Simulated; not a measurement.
## RbNbWO₆: field gradients at two levels of theory

Cell: a computed structure from the Materials Project (it need not be an observed phase), taken as it stands.

```cif
data_RbNbWO6
_symmetry_space_group_name_H-M 'Imma'
_symmetry_Int_Tables_number 74
_cell_length_a 7.4122
_cell_length_b 7.4805
_cell_length_c 10.5602
_cell_angle_alpha 90.000
_cell_angle_beta 90.000
_cell_angle_gamma 90.000
loop_
_atom_site_label
_atom_site_type_symbol
_atom_site_symmetry_multiplicity
_atom_site_Wyckoff_symbol
_atom_site_fract_x
_atom_site_fract_y
_atom_site_fract_z
Rb Rb 4 e 0.5000 0.7500 0.3739
Nb Nb 4 b 0.0000 0.5000 0.5000
W W 4 c 0.2500 0.2500 0.2500
O7 O 4 e 0.5000 0.2500 0.3090
O8 O 4 e 0.0000 0.7500 0.4363
O9 O 16 j 0.6904 0.4325 0.1272
```

One atom of each set is listed; the run and its k-mesh use a cell of 18 atoms with edges of 7.46, 7.46, 7.46 Å.

First run. Computed with an electronic-structure code: DFT, PBE, plane waves and PAW, scalar-relativistic, 420 eV cutoff, Γ-centred 4×4×4 k-points, Fermi–Dirac smearing 0.02 eV.

```
site  V_zz (10²¹ V/m²)     η
  Rb             -0.18  0.68
  Nb             -5.54  0.45
   W             12.80  0.47
  O7              3.52  0.01
  O8             -0.34  0.15
  O9             -1.83  0.90
```

Second run. The same atoms and settings, except that the gradients are read without the response of the frozen cores to their surroundings (frozen_core: stored), which the first run includes.

(1) What does the second run give?

Results:

(1) 

| site | V_zz | η | change of V_zz |
| --- | --- | --- | --- |
| Rb | -0.17 | 0.67 | +0.01 |
| Nb | -5.42 | 0.46 | +0.12 |
| W | 11.56 | 0.47 | -1.24 |
| O7 | 3.65 | 0.01 | +0.13 |
| O8 | -0.37 | 0.35 | -0.03 |
| O9 | -1.90 | 0.92 | -0.07 |

The largest change of V_zz is on W, from 12.80 to 11.56. In per cent, |V_zz| changes by -2 on Nb, -10 on W, +4 on O (all sites that start above 0.5). Where |V_zz| stays above 0.1, η moves most on O8, from 0.15 to 0.35.

At this cell the principal stresses reach 5 GPa in size with PBE, which can matter for small gradients. The largest force is 0.4 eV/Å, so the atoms aren't at the calculated equilibrium and relaxing them would move these values. Without spin–orbit coupling the gradients at and beside W can be off by some per cent, at some sites by more.

Run times: of two timed runs behind this (inputs of 18 atoms), the shorter took 42 s of wall time and the longer 44 s, on one thread of Arm Neoverse V2. Launch command: `dft run input.yaml --threads 1 --pin off --max-ram 2560MiB --backend cpu --events-out ev --progress --plain --runs-dir out`. The hosts were shared, so the times are rough. The program was a development build.
